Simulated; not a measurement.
**Varying the input for TiB**

The reference input for the program (plane-wave DFT with PAW):

```yaml
crystal:
  lattice:
    - [0.0, 2.101, 2.101]
    - [2.101, 0.0, 2.101]
    - [2.101, 2.101, 0.0]
  atoms:
    - { symbol: Ti, position: [0.75, 0.75, 0.75] }
    - { symbol: B, position: [0.0, 0.0, 0.0] }
basis:
  ecutwfc: 420
kpoints:
  mp_grid: { grid: [10, 10, 10] }
hamiltonian:
  xc: pbe
scf:
  occupations: { method: gaussian, width: 0.1 }
output:
  forces: true
  stress: true
  eigenvalues: true
```

Command:

```bash
dft run input.yaml --threads 1 --pin off --max-ram 1331MiB --backend cpu --events-out ev --progress --plain --runs-dir out
```

The run converges in 6 SCF iterations on 47 irreducible k-points: pressure 120 GPa, no gap.

Settings here are deliberately varied, not converged. Each trial's input is given as a difference from the reference's; energies are extrapolated to zero smearing where there is one, and pressure is positive in compression.

Trial 1:

```diff
+relax:
+  adjacent_minimum: "off"
+  f_tol: 0.08
+  max_steps: 10
+  cell: { p_target: 20 }
```

The relaxation ends after 9 steps and 56 SCF iterations, 1.42 eV per atom in free energy under its start, at 13.12 Å³/atom: energy 1.42 eV per atom below the reference, pressure 20.00 GPa, no gap.

Trial 2:

```diff
 basis:
+  ecutrho_ratio: 2
 scf:
+  max_iter: 52
 output:
-  forces: true
+  forces: false
```

The run converges in 6 SCF iterations on 47 irreducible k-points: energy 0.10 meV per atom below the reference, pressure 120 GPa, no gap. It warns that the density cutoff lies under the recommended one.

Trial 3:

```diff
 hamiltonian:
+  hubbard: { sites: [{ species: Ti, l: d, u: 7.5, j: 0.6 }] }
```

The run converges in 9 SCF iterations on 47 irreducible k-points: pressure 134 GPa, no gap. It warns that the count of filled bands differs between k-points. Under a U the state reached may not be the lowest.

Trial 4:

```diff
 basis:
-  ecutwfc: 420
+  ecutwfc: 470
 scf:
-  occupations: { method: gaussian, width: 0.1 }
+  occupations: { method: methfessel_paxton, width: 0.014 }
```

The run converges in 5 SCF iterations on 47 irreducible k-points: energy 1.01 meV per atom below the reference, pressure 120 GPa, no gap.

Trial 5:

```diff
 basis:
-  ecutwfc: 420
+  ecutwfc: "24 Ry"
 kpoints:
-  mp_grid: { grid: [10, 10, 10] }
+  mp_grid: { grid: [4, 4, 4] }
 hamiltonian:
-  xc: pbe
+  xc: rpbe
```

The run converges in 6 SCF iterations on 8 irreducible k-points: pressure 129 GPa, no gap. It warns that the cutoff lies under the recommended one, 420 eV for these potentials.

Trial 6:

```diff
 crystal:
   atoms:
-    - { symbol: Ti, position: [0.75, 0.75, 0.75] }
+    - { symbol: Ti, position: [0.75, 0.75, 0.75], spin: -1.0 }
 basis:
-  ecutwfc: 420
+  ecutwfc: "14 Ha"
 scf:
+  lower_state_search: "off"
+  max_iter: 67
 output:
+  populations: true
+magnetization:
+  spin_polarized: true
+relax:
+  adjacent_minimum: "off"
+  f_tol: 0.02
+elastic: {}
```

The program refuses the input:

```text
Error: YAML parse error: relax, elastic: an input makes one kind of run: give each of these sections an input of its own (the manual's quickstart, § A run on a saved structure, says how one follows another)
```

Next try, with these keys changed back:

```diff
-relax:
-  adjacent_minimum: "off"
-  f_tol: 0.02
-elastic: {}
```

The run converges in 15 SCF iterations on 47 irreducible k-points: energy 2.28 meV per atom above the reference, pressure 120 GPa, no gap, cell moment 0.00 μB. It warns that the cutoff lies under the recommended one, 420 eV for these potentials; that the count of filled bands differs between k-points; that the starting moments were lost.

Wall times with 2 atoms in the input, where recorded: RPBE single point, 1.1 s; PBE single point (4 runs), 2.2 to 6.9 s each; PBE+U single point, 6.1 s; PBE cell relaxation, 29 s. They ran on one thread (processor not recorded). The times give a sense of scale, and aren't a controlled comparison. The program was a development build.
